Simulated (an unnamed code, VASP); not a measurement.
InAs in VASP and in the unnamed code

INCAR

```
SYSTEM = InAs
AGGAC = 1.0
AGGAX = 1.0
ALDAC = 0.0
ALDAX = 1.0
ALGO = Normal
EDIFF = 1E-6
EDIFFG = -0.01
ENCUT = 600
GGA = B5
IBRION = 2
ISIF = 3
ISMEAR = -1
LASPH = .True.
LCHARG = .False.
LREAL = .False.
LWAVE = .False.
NELM = 100
NSW = 60
PREC = Accurate
SIGMA = 0.05
```

Contents of KPOINTS:

```
k-points
0
Gamma
  8 8 8
  0 0 0
```

POSCAR

```
InAs
1.0
    0.0000000000      2.8773040000      2.8773040000
    2.8773040000      0.0000000000      2.8773040000
    2.8773040000      2.8773040000      0.0000000000
In As
1 1
Direct
    0.5000000000      0.5000000000      0.5000000000
    0.0000000000      0.0000000000      0.0000000000
```

The input input.yaml:

```yaml
crystal:
  lattice:
    - [0.0, 2.877304, 2.877304]
    - [2.877304, 0.0, 2.877304]
    - [2.877304, 2.877304, 0.0]
  atoms:
    - { symbol: In, position: [0.5, 0.5, 0.5] }
    - { symbol: As, position: [0.0, 0.0, 0.0] }
hamiltonian:
  xc: blyp
  pseudopotentials: { kind: paw }
kpoints:
  mp_grid: { grid: [8, 8, 8] }
scf:
  occupations: { method: fermi_dirac, width: 0.05 }
output:
  forces: true
  stress: true
  eigenvalues: true
  write_density: true
  write_potential: true
  elf: true
  volumetric_format: npy
relax:
  f_tol: 0.01
  max_steps: 40
  cell: { stress_tol: 0.05 }
```

Measurements of this composition are mostly on another form, of space group No. 216.

Alike in both runs: task relaxation of cell and atoms; functional BLYP; k mesh 8 × 8 × 8; occupations fermi-dirac, width 0.05 eV; no spin polarisation.

|  | VASP | unnamed code |
| --- | --- | --- |
| version | VASP 6.6.1 | unnamed code |
| potentials or method | VASP PAW PBE potentials, release 64 (In_d, As) | unnamed-code PAW |
| plane-wave cutoff (eV) | 600 | 420 |
| valence electrons in the cell | 18 | 28 |

```tsv
	VASP	unnamed code	unnamed code less VASP
gap on the k mesh at the Fermi level, each at its own relaxed structure (eV)	none	none	-
relaxed volume (Å³/atom)	25.85	25.78	-0.075
relaxed cell length with the largest relative difference (Å)	4.182	4.178	-0.0041
energy change over the relaxation (meV/atom)	-28	-25	+2.2
```

A gap of «none» marks a metal or a gap that the smearing closes. The two sets of potentials don't hold the same shells in valence.

Caveats: the PAW data sets were made with another functional, which shifts forces and pressure a little (VASP); the plane-wave basis is chosen anew once the cell has moved, so the energies of steps on either side of that aren't comparable (unnamed code); the PAW data sets come from PBE, with cores solved anew for the run's functional, which leaves a small shift of forces and pressure (unnamed code).

How long it took:

- unnamed code: 7.3 s of wall time on 2 threads of an Arm Neoverse V1, started by `dft run input.yaml --threads 2 --pin off --max-ram 5632MiB --backend cpu --events-out ev --progress --plain --runs-dir out`.

Each time is that of a single run on a host shared with other jobs, which can slow it. The unnamed code's time covers its whole relaxation, of 5 steps. The unnamed code was a development build. These times show the scale of the cost.
